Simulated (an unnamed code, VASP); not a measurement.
## Two plane-wave programs on TiCo3

File INCAR:

```
PREC = Accurate
ENCUT = 520
EDIFF = 1E-8
ISMEAR = -1
SIGMA = 0.03
LREAL = False
LASPH = True
NELM = 150
ALGO = Fast
ISIF = 2
LWAVE = False
LCHARG = False
ISPIN = 2
MAGMOM = 0 2 2 2
LORBIT = 11
LMAXMIX = 4
GGA = PE
LEFG = True
NBANDS = 32
```

The input KPOINTS:

```
Automatic mesh
0
Gamma
  9 9 9
```

File POSCAR:

```
TiCo3
1.0
    3.6140000000      0.0000000000      0.0000000000
    0.0000000000      3.6140000000      0.0000000000
    0.0000000000      0.0000000000      3.6140000000
Ti Co
1 3
Direct
    0.0000000000      0.0000000000      0.0000000000
    0.0000000000      0.5000000000      0.5000000000
    0.5000000000      0.0000000000      0.5000000000
    0.5000000000      0.5000000000      0.0000000000
```

Input for the unnamed code:

```yaml
crystal:
  lattice:
    - [3.614, 0.0, 0.0]
    - [0.0, 3.614, 0.0]
    - [0.0, 0.0, 3.614]
  atoms:
    - { symbol: Ti, position: [0.0, 0.0, 0.0] }
    - { symbol: Co, position: [0.0, 0.5, 0.5], spin: 2.0 }
    - { symbol: Co, position: [0.5, 0.0, 0.5], spin: 2.0 }
    - { symbol: Co, position: [0.5, 0.5, 0.0], spin: 2.0 }
magnetization:
  spin_polarized: true
kpoints:
  mp_grid: { grid: [9, 9, 9] }
  band_path:
    path:
      - [0.0, 0.0, 0.0]
      - [0.0, 0.5, 0.0]
      - [0.5, 0.5, 0.0]
      - [0.0, 0.0, 0.0]
      - [0.5, 0.5, 0.5]
      - [0.0, 0.5, 0.0]
      - [0.5, 0.5, 0.5]
      - [0.5, 0.5, 0.0]
    npoints: 8
scf:
  occupations: { method: fermi_dirac, width: 0.03 }
hamiltonian:
  xc: pbe
  pseudopotentials: { kind: paw }
output:
  forces: true
  stress: true
  eigenvalues: true
  efg: { contact_densities: true }
  populations: true
  bader: true
  dos: { projected: true, de: 0.2, e_range: [-14, 8] }
```

Alike in both runs: task electric field gradients; functional PBE; k mesh 9 × 9 × 9; occupations fermi-dirac, width 0.03 eV; collinear spin.

|  | VASP | unnamed code |
| --- | --- | --- |
| version | VASP 6.6.1 | unnamed code |
| potentials or method | VASP PAW PBE potentials, release 64 (Ti_sv, Co) | PAW with the unnamed code's default frozen-core files, scalar-relativistic |
| plane-wave cutoff (eV) | 520 | 420 |
| valence electrons in the cell | 39 | 63 |

```csv
,VASP,unnamed code,unnamed code less VASP
pressure (GPa),-2.0,-1.5,+0.52
net moment per atom (μB),0.67,0.67,+0.005
size of the moment on the site where the two differ most (μB),0.45,0.41,-0.040
Vzz of the field gradient on the site that differs most (V/Å²),18.7,8.6,-10.14
```

Site moments also hang on the region over which each program counts them. With one functional, cell and mesh, what is left measures potentials, basis and numerics. The two sets of potentials don't hold the same shells in valence.
